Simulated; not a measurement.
Input and command of a calculation (plane waves; scalar-relativistic PAW potentials unless the input names others):

```yaml
crystal:
  lattice:
    - [2.9310023785, 0.0, 0.0]
    - [-1.4655011893, 2.5383225183, 0.0]
    - [0.0, 0.0, 8.0975216708]
  atoms:
    - { symbol: W, position: [0.3333333333, 0.6666666667, 0.75], spin: 2.0 }
    - { symbol: W, position: [0.6666666667, 0.3333333333, 0.25] }
    - { symbol: "N", position: [0.0, 0.0, 0.9096526723] }
    - { symbol: "N", position: [0.0, 0.0, 0.0903473277] }
    - { symbol: "N", position: [0.0, 0.0, 0.4096526723] }
    - { symbol: "N", position: [0.0, 0.0, 0.5903473277] }
basis:
  ecutwfc: 420
kpoints:
  mp_grid: { grid: [12, 12, 4] }
hamiltonian:
  xc: pbe
scf:
  occupations: { method: gaussian, width: 0.05 }
  max_iter: 75
output:
  forces: true
  eigenvalues: true
  stress: true
```

```bash
dft run input.yaml --threads 2 --pin off --max-ram 5120MiB --backend cpu --events-out ev --progress --plain --runs-dir out
```

Problem. What is wrong with this input?

Solution. The program refuses it, because of a moment without spin polarisation (crystal.atoms[0].spin: not typed → 2.0). Without that key it is accepted.

Abridged log:
```
Error: inconsistent input (magnetization.spin_polarized): false but per-atom `spin:`, `per_species`, `initial_magnetization`, `magnetic_field`, or `spin_locking` is set
```